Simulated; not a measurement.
# Al3Cu2: a faulty run and its cure

Intended: Al3Cu2, PBEsol, plane waves and PAW. The input:

```yaml
crystal:
  lattice:
    - [4.0919516368, 0.0, 0.0]
    - [-2.0459758184, 3.5437340685, 0.0]
    - [0.0, 0.0, 4.9927787]
  atoms:
    - { symbol: Al, position: [-0.0037336836, 0.0033181849, 0.0018900355] }
    - { symbol: Al, position: [0.3109743946, 0.7058200178, 0.3641339836] }
    - { symbol: Al, position: [0.6260530595, 0.2997055641, 0.6268790659] }
    - { symbol: Cu, position: [0.3262704158, 0.6149234396, 0.8289161699] }
    - { symbol: Cu, position: [0.6162309826, 0.3008176777, 0.1136595337] }
basis:
  ecutwfc: 420
kpoints:
  mp_grid: { grid: [6, 6, 4] }
hamiltonian:
  xc: pbesol
scf:
  occupations: { method: gaussian, width: 0.1 }
output:
  forces: true
  stress: true
  eigenvalues: true
relax:
  adjacent_minimum: "off"
  f_tol: 0.005
  max_steps: 3
  cell: { stress_tol: 0.05 }
```

Command:

```bash
dft run input.yaml --threads 1 --pin off --max-ram 2560MiB --backend cpu --events-out ev --progress --plain --runs-dir out
```

The program printed (HF is the Harris–Foulkes energy, dr2 the density residual in eV):

```text
Initial density: superposition of atomic densities, corrected by the library's trained network
SCF iter   1: HF=-14751.474230 eV  Δρ=1.22e-2  dr2=6.38e-2
SCF iter   2: HF=-14751.462764 eV  Δρ=1.41e-3  dr2=1.86e-3
SCF iter   3: HF=-14751.461937 eV  Δρ=1.49e-3  dr2=1.84e-3
SCF iter   4: HF=-14751.461559 eV  Δρ=6.46e-4  dr2=4.22e-4
   ...
SCF 1 converged in 8 iterations: F = -14751.461467 eV  dr2 = 7.03e-8
relax step   1: F+E_penalty+E_count = -14751.46146681 eV  Δ(F+E_penalty+E_count) = +0.000e0 eV  max|allowed force component| = 1.406e0 eV/Å  Δτ_max = 0.0000 Å  P = +3.731 GPa  Ω = 72.399 Å³  (8 SCF iters, dr2 threshold 1.00e-7 eV, accepted)
Crystal: 5 atoms, lattice volume = 71.879 Å³
Basis set: ecut = 420 eV, 1389 PW (Γ), exchange–correlation on 60×60×72 points (8 copies of the dense FFT grid, shifted against one another)
Initial density: handed on by an earlier stage of this run
SCF 2 converged in 8 iterations: F = -14751.817933 eV  dr2 = 1.05e-7
relax step   2: F+E_penalty+E_count = -14751.81793272 eV  Δ(F+E_penalty+E_count) = -3.565e-1 eV  max|allowed force component| = 8.617e-1 eV/Å  Δτ_max = 0.1158 Å  P = +2.336 GPa  Ω = 71.879 Å³  energy of the carried Pulay correction = +2.182e-4 eV  (8 SCF iters, dr2 threshold 5.00e-7 eV, accepted)
Crystal: 5 atoms, lattice volume = 73.103 Å³
Basis set: ecut = 420 eV, 1427 PW (Γ), exchange–correlation on 60×60×72 points (8 copies of the dense FFT grid, shifted against one another)
SCF iter  10: HF=-14751.982559 eV  Δρ=1.03e-6  dr2=1.48e-9
SCF iter  11: HF=-14751.982559 eV  Δρ=4.14e-7  dr2=1.88e-10
SCF iter  12: F=-14751.982559 eV  HF=-14751.982559 eV  Δρ=1.40e-7  dr2=2.05e-11
SCF 3 converged in 12 iterations: F = -14751.982559 eV  dr2 = 2.05e-11
relax step   3: F+E_penalty+E_count = -14751.98255937 eV  Δ(F+E_penalty+E_count) = -1.646e-1 eV  max|allowed force component| = 1.652e-1 eV/Å  Δτ_max = 0.1143 Å  P = -0.291 GPa  Ω = 73.103 Å³  energy of the carried Pulay correction = -2.924e-4 eV  (12 SCF iters, accepted)
Step failed. What follows is not a result of the run: it is the report of the last solve that finished, which converged after 12 SCF iterations.
Free energy (F): -14751.982559 eV
E sigma→0 (E₀):  -14751.979243 eV
Entropy (-TS):   -0.006634 eV (-1.327 meV/atom)
Fermi energy:    11.012089 eV
--- Forces (eV/Å), atoms counted from 1 ---
  atom   1  Al    -0.05611170    -0.10975168    -0.01734896
  atom   2  Al    -0.02472020    -0.15957183    -0.01900031
  atom   3  Al     0.06089167     0.10709431    -0.05918715
  atom   4  Cu     0.03725685     0.16520349     0.05135985
  atom   5  Cu    -0.01731688    -0.00297490     0.04417664
--- Stress (GPa, compression-positive) ---
       -0.279432      -1.021088       2.506876
       -1.021089      -0.391184      -1.019520
        2.506876      -1.019520      -0.401817
  P = ⅓ Tr σ = -0.3575 GPa (-3.575 kbar)
```

**Question.** Why did this happen?

**Answer.** The fault is a relaxation cut at too few steps. Forces or stress still stood over their tolerances at the last step allowed. The cure is more steps.

Fix:

```diff
 relax:
-  max_steps: 3
+  max_steps: 100
```

Result of the mended run: a pressure of -0.01 GPa, a largest force of 0.004 eV/Å, no gap.

The mended run took 4.6 min on 1 thread of AMD EPYC (Zen 3) (shared host), peak memory 0.43 GiB.